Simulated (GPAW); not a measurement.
# TiO: single point with PBEsol

The system is TiO.

```
Ti O
1.0
     3.03100    0.00000    0.00000
    -1.51550    2.62492    0.00000
     0.00000    0.00000    3.23770
Ti O
1 1
Direct
  0.66667 0.33333 0.00000
  0.00000 0.00000 0.50000
```

* Program: GPAW 26.7.0
* Task: single point
* Functional: PBEsol
* Potentials or basis: PAW data sets generated in the run's folder for this functional
* Cutoff: 800 eV
* Basis: pw
* k mesh: 10 × 10 × 8
* Occupations: fermi-dirac, width 0.05 eV
* Spin: no spin polarisation

```json
{
  "Pressure": "-40.3 GPa",
  "Band gap on the k mesh": "none (metal or under the smearing width)"
}
```

Stress tensor (GPa, compression positive):
```
-33.67   0.00   0.00
  0.00 -33.67   0.00
  0.00   0.00 -53.52
```

Levels at points of the mesh, in eV from the Fermi level:
```tsv
k point	band 7	band 8	band 9	band 10	band 11	band 12
(0.00, 0.00, 0.00)	-3.82	-3.82	-2.35	0.55	1.03	1.03
(0.00, 0.00, 0.50)	-3.59	-3.59	0.08	0.11	0.11	1.55
(0.50, 0.50, 0.00)	-5.01	-3.84	-1.61	1.11	1.50	1.84
(0.50, 0.50, 0.50)	-6.00	-4.55	-0.78	0.96	1.90	2.17
```

It took 32 s on 1 thread of Arm Neoverse V1, with other jobs on the host, peak memory 0.18 GiB.

Caveat: the pressure on the cell as given is tens of GPa; semilocal functionals often make such compounds metallic where correlation or magnetic order opens a gap, which also shifts bond lengths.
